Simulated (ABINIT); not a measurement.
# CuAu3 (Pm-3m) in ABINIT: phonons with LDA

Aim: the phonons of CuAu3 with LDA.

Program: ABINIT 10.8.3 (patched build). These are calculated values, not measurements. Logs are shortened: lines on timing, memory, paths and dates and some standing lists are left out, and cuts for length are marked. The log counts tension as positive stress, the text compression.

## Step 1: The crystal as given

It takes space group Pm-3m (No. 221, cubic). The conventional cell has a = 3.980 Å, b = 3.980 Å, c = 3.980 Å, α = 90.00°, β = 90.00°, γ = 90.00°. Au (site symmetry 4/mmm) is surrounded by 8 Au at 2.81 Å and 4 Cu at 2.81 Å. Around Cu (site symmetry m-3m) lie 12 Au at 2.81 Å.

## Step 2: Phonons, LDA

run.abi

```
# Datasets
ndtset 2

# Pseudopotentials
pp_dirpath "./"
pseudos "Au.hgh, Cu.hgh"

# Structure
acell 3.98 3.98 3.98 Angstrom
rprim
     1.0000000000     0.0000000000     0.0000000000
     0.0000000000     1.0000000000     0.0000000000
     0.0000000000     0.0000000000     1.0000000000
ntypat 2
znucl 79 29
natom 4
typat 1 1 1 2
xred
            1/2            1/2            0.0
            1/2            0.0            1/2
            0.0            1/2            1/2
            0.0            0.0            0.0

# Plane-wave basis
ecut 15.0

# k points
ngkpt 8 8 8
nshiftk 1
shiftk 0.0 0.0 0.0

# Exchange and correlation
ixc 7

# Bands and occupations
nband 10
occopt 4
tsmear 0.1 eV

# SCF cycle
nstep 80

# Output
prteig 0
prtebands 0
prtwf 0
prtden 0
prtpot 0

# Dataset 1: ground state
kptopt1 1
tolvrs1 1.0e-15
prtwf1 1
tolwfr1 1.0e-14
nbdbuf1 4
nline1 6

# Dataset 2: response at q = 0 to atomic displacements
rfphon2 1
rfatpol2 1 4
rfdir2 1 1 1
getwfk2 1
kptopt2 2
nqpt2 1
qpt2 0.0 0.0 0.0
tolvrs2 1.0e-10
```

mrgddb.in

```
merged_DDB
CuAu3
2
runo_DS1_DDB
runo_DS2_DDB
```

anaddb.abi

```
ddb_filepath "merged_DDB"
output_file "anaddb.abo"
outdata_prefix "ana"
asr 1
chneut 0
dipdip 0
dieflag 0
enunit 0
eivec 0
nph1l 1
qph1l 0.0 0.0 0.0 1.0
```

Potentials or basis: HGH LDA.

Launch:

```bash
abinit run.abi > log 2>&1
mrgddb < mrgddb.in > mrgddb.log 2>&1
anaddb anaddb.abi > anaddb.log 2>&1
```

run.abo:

```text
.Version 10.8.3 of ABINIT
 DATASET    1 : space group Pm -3 m (#221); Bravais cP (primitive cubic)
================================================================================
 Values of the parameters that define the memory need for DATASET  1.
     intxc =       0    ionmov =       0      iscf =       7    lmnmax =       6
     lnmax =       6     mgfft =      30  mpssoang =       3    mqgrid =    3001
     natom =       4  nloc_mem =       1    nspden =       1   nspinor =       1
    nsppol =       1      nsym =      48    n1xccc =       0    ntypat =       2
    occopt =       4   xclevel =       1
       mpw =        1197          nfft =       27000          nkpt =          35
================================================================================
================================================================================

 DATASET    2 : space group Pm -3 m (#221); Bravais cP (primitive cubic)
================================================================================
 Values of the parameters that define the memory need for DATASET  2 (RF).
     intxc =       0      iscf =       7    lmnmax =       6     lnmax =       6
     mgfft =      30  mpssoang =       3    mqgrid =    3001     natom =       4
  nloc_mem =       1    nspden =       1   nspinor =       1    nsppol =       1
      nsym =      48    n1xccc =       0    ntypat =       2    occopt =       4
   xclevel =       1
      nfft =       27000          nkpt =         260
================================================================================
================================================================================

--------------------------------------------------------------------------------
------------- Echo of variables that govern the present computation ------------
--------------------------------------------------------------------------------
 -outvars: echo values of preprocessed input variables --------
            acell      7.5211099811E+00  7.5211099811E+00  7.5211099811E+00 Bohr
              amu      1.96966540E+02  6.35460000E+01
             ecut      1.50000000E+01 Hartree
           getwfk1          0
           getwfk2          1
                       outvar_i_n : Printing only first  50 k-points.
              ixc           7
           jdtset        1    2
                       outvar_i_n : Printing only first  50 k-points.
           kptopt1          1
           kptopt2          2
         kptrlatt        8    0    0      0    8    0      0    0    8
          kptrlen      6.01688798E+01
            natom           4
            nband1         10
            nband2         10
           nbdbuf1          4
           nbdbuf2          2
           ndtset           2
[... 266 lines left out ...]
 Unit cell volume ucvol=  4.2544735E+02 bohr^3
 Angles (23,13,12)=  9.00000000E+01  9.00000000E+01  9.00000000E+01 degrees
 setup1 : take into account q-point for computing boxcut.

 getcut: wavevector=  0.0000  0.0000  0.0000  ngfft=  30  30  30
         ecut(hartree)=     15.000   => boxcut(ratio)=   2.28786

 getcut : COMMENT -
  Note that boxcut > 2.2 ; recall that boxcut=Gcut(box)/Gcut(sphere) = 2
  is sufficient for exact treatment of convolution.
  Such a large boxcut is a waste : you could raise ecut
  e.g. ecut=   19.628558 Hartrees makes boxcut=2

--------------------------------------------------------------------------------

 ==>  initialize data related to q vector <==

 The list of irreducible perturbations for this q vector is:
    1)    idir= 1    ipert=   1
    2)    idir= 3    ipert=   1
    3)    idir= 1    ipert=   4

================================================================================
[... 164 lines left out ...]
 2DEtotal=   -0.5194893680E+00 Ha. Also 2DEtotal=   -0.141360258444E+02 eV
    (2DErelax=   -8.0902904612E+00 Ha. 2DEnonrelax=    7.5708010932E+00 Ha)
    (  non-var. 2DEtotal :   -5.1948933073E-01 Ha)

================================================================================

 ---- first-order wavefunction calculations are completed ----

 ==> Compute Derivative Database <==

  Dynamical matrix, in cartesian coordinates,
   if specified in the inputs, asr has been imposed
     j1       j2             matrix element
  dir pert dir pert     real part    imaginary part

   1    1   1    1        -0.0031567964         0.0000000000
   1    1   1    2        -0.0243508464         0.0000000000
   1    1   1    3         0.0135843685         0.0000000000
   1    1   1    4         0.0139232744         0.0000000000
[... 51 lines left out ...]
   3    4   3    1        -0.0186621268         0.0000000000
   3    4   3    2         0.0139232753         0.0000000000
   3    4   3    3         0.0139232753         0.0000000000
   3    4   3    4        -0.0091844237         0.0000000000

  Phonon wavevector (reduced coordinates) :  0.00000  0.00000  0.00000
 Phonon energies in Hartree :
  -4.765565E-04 -4.765565E-04 -4.765565E-04  0.000000E+00  0.000000E+00
   0.000000E+00  2.179770E-04  2.179770E-04  2.179770E-04  2.429577E-04
   2.429577E-04  2.429577E-04
 Phonon frequencies in cm-1    :
  -1.045921E+02 -1.045921E+02 -1.045921E+02  0.000000E+00  0.000000E+00
   0.000000E+00  4.784041E+01  4.784041E+01  4.784041E+01  5.332306E+01
   5.332306E+01  5.332306E+01

== END DATASET(S) ==============================================================
================================================================================

 -outvars: echo values of variables after computation  --------
            acell      7.5211099811E+00  7.5211099811E+00  7.5211099811E+00 Bohr
           etotal1    -2.2150284384E+00
           etotal2    -5.1948936804E-01
            fcart1    -0.0000000000E+00 -0.0000000000E+00 -0.0000000000E+00
                      -0.0000000000E+00 -0.0000000000E+00 -0.0000000000E+00
                      -0.0000000000E+00 -0.0000000000E+00 -0.0000000000E+00
                      -0.0000000000E+00 -0.0000000000E+00 -0.0000000000E+00
            fcart2     0.0000000000E+00  0.0000000000E+00  0.0000000000E+00
                       0.0000000000E+00  0.0000000000E+00  0.0000000000E+00
                       0.0000000000E+00  0.0000000000E+00  0.0000000000E+00
                       0.0000000000E+00  0.0000000000E+00  0.0000000000E+00
           strten1     2.2089218117E-03  2.2089218117E-03  2.2089218117E-03
                       0.0000000000E+00  0.0000000000E+00  0.0000000000E+00
           strten2     0.0000000000E+00  0.0000000000E+00  0.0000000000E+00
                       0.0000000000E+00  0.0000000000E+00  0.0000000000E+00
           xangst      1.9900000000E+00  1.9900000000E+00  0.0000000000E+00
                       1.9900000000E+00  0.0000000000E+00  1.9900000000E+00
                       0.0000000000E+00  1.9900000000E+00  1.9900000000E+00
                       0.0000000000E+00  0.0000000000E+00  0.0000000000E+00
             xred      5.0000000000E-01  5.0000000000E-01  0.0000000000E+00
                       5.0000000000E-01  0.0000000000E+00  5.0000000000E-01
                       0.0000000000E+00  5.0000000000E-01  5.0000000000E-01
                       0.0000000000E+00  0.0000000000E+00  0.0000000000E+00
 Calculation completed.
```

anaddb.abo:

```text
.Version 10.8.3 of ANADDB
================================================================================

 -outvars_anaddb: echo values of input variables ----------------------
[... 61 lines left out ...]
 Symmetry characters of vibration mode #  10
       degenerate with vibration modes #  11 to   12
  3.0 -3.0 -1.0  1.0 -1.0  1.0 -1.0  1.0 -1.0  1.0  1.0 -1.0 -1.0  1.0  1.0 -1.0
  0.0 -0.0 -0.0  0.0  0.0 -0.0 -0.0  0.0 -1.0  1.0  1.0 -1.0  1.0 -1.0 -1.0  1.0
  0.0 -0.0  0.0 -0.0 -0.0  0.0 -0.0  0.0 -1.0  1.0 -1.0  1.0  1.0 -1.0  1.0 -1.0

================================================================================

 anaddb : the run completed successfully.
```

Run time: 88 s. Hardware: 1 thread of Arm Neoverse V1, shared host; peak memory 0.13 GiB.

Results:

| Item | Value |
| --- | --- |
| Free energy | -60.2740 eV |
| Pressure | -65.0 GPa |
| Band gap on the k mesh | none (metal or under the smearing width) |
| Highest phonon frequency at Γ | 53 cm⁻¹ |
| Most unstable mode | 105i cm⁻¹ |

Phonon frequencies in cm⁻¹ (negative: imaginary):
```
              q point                             frequencies
(0.000, 0.000, 0.000)  -105 -105 -105 0 0 0 48 48 48 53 53 53
```

Caveat: some modes are imaginary; the cell is more than 3 GPa from zero pressure, which shifts response properties; the pressure on the cell as given is tens of GPa; HGH potentials are hard and often keep d shells in the core, so these values are rough. The run has no spin-orbit coupling, so splittings on Au are missing.
